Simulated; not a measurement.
**O-17 NMR of the central transition in Li₂Si₂O₅**

Cell: a Materials Project structure (computed, not necessarily an observed phase), atoms as given.

Space group Ccc2 (No. 37); a = 5.7908, b = 14.6136, c = 4.7695 Å.

| site | Wyckoff | site symmetry | x | y | z |
| --- | --- | --- | --- | --- | --- |
| Li | 8d | 1 | 0.1513 | 0.0572 | 0.5945 |
| Si | 8d | 1 | 0.3443 | 0.1476 | 0.0946 |
| O9 | 8d | 1 | 0.8318 | 0.0709 | 0.4980 |
| O11 | 4c | ..2 | 0.7500 | 0.2500 | 0.5364 |
| O14 | 8d | 1 | 0.4053 | 0.8626 | 0.9311 |

One atom of each set is listed; the run and its k-mesh use a cell of 18 atoms with edges of 7.86, 7.86, 4.77 Å.

Method: Kohn–Sham DFT, r2SCAN, plane waves and PAW, scalar-relativistic, 500 eV cutoff, Γ-centred 5×5×5 k-points, Fermi–Dirac smearing 0.02 eV.

O-17 has I = 5/2 and Q = -25.58 mb (Pyykkö 2018); at 11.7 T its Larmor frequency is ν₀ = 67.6 MHz. Only the quadrupole interaction is simulated: positions count from each site's isotropic chemical shift, and J coupling is left out, as are shift anisotropy and dipolar coupling, which fast spinning averages.

Q: What does the O-17 spectrum (fast magic-angle spinning) show for each site?

A: 

```csv
site,first shell,C_Q (MHz),η,P_Q (MHz),δ_QIS (ppm),breadth (kHz)
O9,"1 Si at 1.58 Å, 3 Li at 1.92–1.94 Å; also 1 Li at 2.85 Å",-2.71,0.15,2.72,-9.76,1.47
O11,"2 Si at 1.62 Å, angle 160°",-5.90,0.12,5.91,-46.0,6.89
O14,"2 Si at 1.65 Å, 1 Li at 2.04 Å; also 1 Li at 3.25 Å",-4.82,0.62,5.12,-34.5,5.39
```

δ_QIS = −(ν_Q²/30ν₀²)[I(I+1) − 3/4](1 + η²/3) × 10⁶ ppm with ν_Q = 3|C_Q|/[2I(2I−1)]; it falls as 1/B₀² in ppm, and the breadth as 1/B₀ in kHz.

At O9 V_zz points along its shortest bond, to Si (within 2°). At O11 V_zz points along the line of its two bonds (within 1°).

Cost: the run behind this (18 atoms in its input) took 1.7 min (wall time) on one thread of Arm Neoverse V1. The command was `dft run input.yaml --threads 1 --pin off --max-ram 2560MiB --backend cpu --events-out ev --progress --plain --runs-dir out`. The host was shared, so the time is rough. The program was a development build.
